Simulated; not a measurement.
Write the native input for the program that does the following.

* Task: single point
* Functional: revPBE
* Dispersion: D4
* Potentials or basis: built-in PAW
* Cutoff: 420 eV (not typed: the program's choice for these potentials)
* k mesh: 6 × 6 × 6
* Occupations: fermi-dirac, width 0.1 eV
* Spin: no spin polarisation

Crystal: GaAgSe2.

```xyz
8
Lattice="-2.9960 2.9961 5.4415 2.9961 -2.9960 5.4415 2.9960 2.9960 -5.4415" Properties=species:S:1:pos:R:3 pbc="T T T"
Ag    0.0000    2.9961    2.7207
Ag    0.0000    0.0000    0.0000
Se    1.4980   -1.2685    4.0811
Se    1.2685    1.4980    6.8019
Se    1.4980    4.2646   -1.3604
Se    1.7275    1.4980    1.3604
Ga    2.9961    0.0000    2.7207
Ga    0.0000    0.0000    5.4415
```

The input as run:

input.yaml

```yaml
crystal:
  lattice: { a: 5.9921, b: 5.9921, c: 10.883, alpha: 90.0, beta: 90.0, gamma: 90.0 }
  space_group: 122
  reduce_to_primitive: true
  atoms:
    - { symbol: Ag, wyckoff: "4a", position: [0.0, 0.5, 0.25] }
    - { symbol: Se, wyckoff: "8d", position: [0.25, 0.7883, 0.375] }
    - { symbol: Ga, wyckoff: "4b", position: [0.5, 0.0, 0.25] }
hamiltonian:
  xc: revpbe
  pseudopotentials: { kind: paw, core: small }
  dispersion: d4
kpoints:
  mp_grid: { grid: [6, 6, 6] }
scf:
  occupations: { method: fermi_dirac, width: 0.1 }
output:
  forces: true
  stress: true
  eigenvalues: true
  write_density: true
  write_potential: true
  elf: true
  volumetric_format: npy
```

Potentials or basis: built-in PAW.

The run is started by

```sh
$ dft run input.yaml --threads 4 --pin off --max-ram 10240MiB --backend cpu --events-out ev --progress --plain --runs-dir out
```

Results of the run:

* Pressure: 0.2 GPa
* Largest force: 0.530 eV/Å
* Band gap on the k mesh: 0.63 eV, direct

Caveat: the PAW data sets come from PBE, with cores solved anew for the run's functional, which leaves a small shift of forces and pressure.

Run time: 19 s on 4 threads of Arm Neoverse V1 (shared host), peak memory 0.82 GiB.
